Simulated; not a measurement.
Set up this calculation, as the native input.

```yaml
Task: band structure
Functional: LDA
Potentials_or_basis: all-electron LAPW, scalar-relativistic
Cutoff: 253 eV (chosen from the basis error)
Basis_error_allowed: 0.001 eV/atom
k_mesh: 8 × 8 × 8
Occupations: fermi-dirac, width 0.05 eV
Spin: no spin polarisation
```

The system is TiPd.

```
Pd Ti
1.0
     3.18000    0.00000    0.00000
     0.00000    3.18000    0.00000
     0.00000    0.00000    3.18000
Pd Ti
1 1
Direct
  0.00000 0.00000 0.00000
  0.50000 0.50000 0.50000
```

The input as run:

input.yaml

```yaml
crystal:
  lattice:
    - [3.18, 0.0, 0.0]
    - [0.0, 3.18, 0.0]
    - [0.0, 0.0, 3.18]
  atoms:
    - { symbol: Pd, position: [0.0, 0.0, 0.0] }
    - { symbol: Ti, position: [0.5, 0.5, 0.5] }
kpoints:
  mp_grid: { grid: [8, 8, 8] }
  band_path:
    path:
      - [0.0, 0.0, 0.0]
      - [0.0, 0.5, 0.0]
      - [0.5, 0.5, 0.0]
      - [0.0, 0.0, 0.0]
      - [0.5, 0.5, 0.5]
      - [0.0, 0.5, 0.0]
    npoints: 6
scf:
  occupations: { method: fermi_dirac, width: 0.05 }
hamiltonian:
  xc: lda
  pseudopotentials: { kind: all_electron, lapw: { basis_error: 0.001 } }
output:
  forces: true
  stress: true
  eigenvalues: true
```

Potentials or basis: all-electron LAPW, scalar-relativistic.

Command:

```console
$ dft run input.yaml --threads 1 --pin off --max-ram 3072MiB --backend cpu --events-out ev --progress --plain --runs-dir out
```

Results of the run:

The pressure is -11.5 GPa. The band gap along the path is none (metal or under the smearing width).

Run time: 19 s on 1 thread of Intel(R) Xeon(R) Processor @ 2.50GHz (Skylake/Cascade Lake), with other jobs on the host, peak memory 0.33 GiB.
